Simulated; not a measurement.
**TiPd: enthalpy against pressure**

TiPd, Pm-3m, a = 3.155 Å. The structure is a COD entry; whether it is the stable form wasn't checked. The program: r2SCAN, PAW, 500 eV, Γ-centred 14×14×14 mesh on 2 atoms, Gaussian smearing 0.10 eV; no spin polarisation. Cell and atoms are relaxed at each pressure, and no other structure is tried, so the rows at high pressure may lie past a change of phase. y is the enthalpy over the state at zero pressure; there V0 = 15.708 Å³/atom. The pressures are the targets, met within 0.02 GPa.

```tsv
P (GPa)	y (eV/atom)
-2.0	-0.1973
0.0	0.0000
2.0	0.1949
5.0	?
10.0	0.9533
20.0	1.8613
40.0	3.5754
```

Fit y = c1 P + c2 P² + c3 P³ to the other rows, say what c1 and c2 mean, and predict the missing value.

Least squares on the rows shown. y = 0.097947 P − 0.00027460 P² + 1.5138×10⁻⁶ P³. Since dH/dP = V, c1 is V0: 0.097947 eV/GPa × 160.2 = 15.691 Å³ against 15.708; c2 = −V0/(2B0) gives B0 = 178 GPa, where a Birch–Murnaghan fit to the volumes of the same runs (not shown) gives 165 GPa: a cubic over this range folds the higher terms into c2. At P = 5.0 the fit asked for gives 0.4831 eV/atom. The run gave 0.4831 eV/atom, the same to the digits shown.

Run times: 7 of the runs behind this (inputs of 2 atoms) took 37 to 63 s of wall time each (median 60 s), on one thread of Arm Neoverse N1 or Arm Neoverse V2. For example: r2SCAN cell relaxation, 37 s. The hosts were shared, so the times are rough. The program was a development build.
